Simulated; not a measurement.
Runs of the program on SrMn2As2. The structure is trigonal, space group P-3m1 (No. 164). Conventional cell: a = 4.076 Å, b = 4.076 Å, c = 7.351 Å, α = 90.00°, β = 90.00°, γ = 120.00°. Around Sr (site symmetry -3m) lie 6 As at 3.14 Å. As (site symmetry 3m) is surrounded by 4 Mn at 2.43 to 2.48 Å. Mn (site symmetry 3m) is surrounded by 4 As at 2.43 to 2.48 Å. The cell is a database's computed one.

```tsv
spin	k mesh	gap on the mesh (eV)	pressure (GPa)	moment (μB)	largest force (eV/Å)
collinear, ferrimagnetic start	8 × 8 × 4	none	3.3	0.00	0.26
collinear, random start	8 × 8 × 4	none	3.3	0.00	0.26
collinear, antiferromagnetic start	8 × 8 × 4	none	3.3	0.00	0.26
off	8 × 8 × 4	none	(a)	-	1.23
non-collinear, random start	6 × 6 × 3	none	3.3	0.00	0.27
```

Alike in all rows: task single point; level PBE; potentials or basis built-in PAW; cell as given; cutoff (eV) 420; smearing fermi-dirac 0.05 eV.

**Question.** Estimate the missing entries.

**Answer.** (a) -7.7.

Caveats: the starting moments weren't kept (some runs); forces of over 1 eV/Å show positions far from the minimum, so gaps and moduli don't describe the material at rest (some runs).

A k mesh can miss the band edges, and the runs leave out spin-orbit coupling on As, Sr.

A gap of «none» marks a metal or a gap under the smearing width.

Cost: 5 timed runs behind this (PBE single point; inputs of 5 atoms) took 4.1 to 38 s of wall time each (median 29 s), on 2 threads of Arm Neoverse V2. Launch command: `dft run input.yaml --threads 2 --pin off --max-ram 5632MiB --backend cpu --events-out ev --progress --plain --runs-dir out`. The hosts were shared, so the times are rough. The program was a development build.
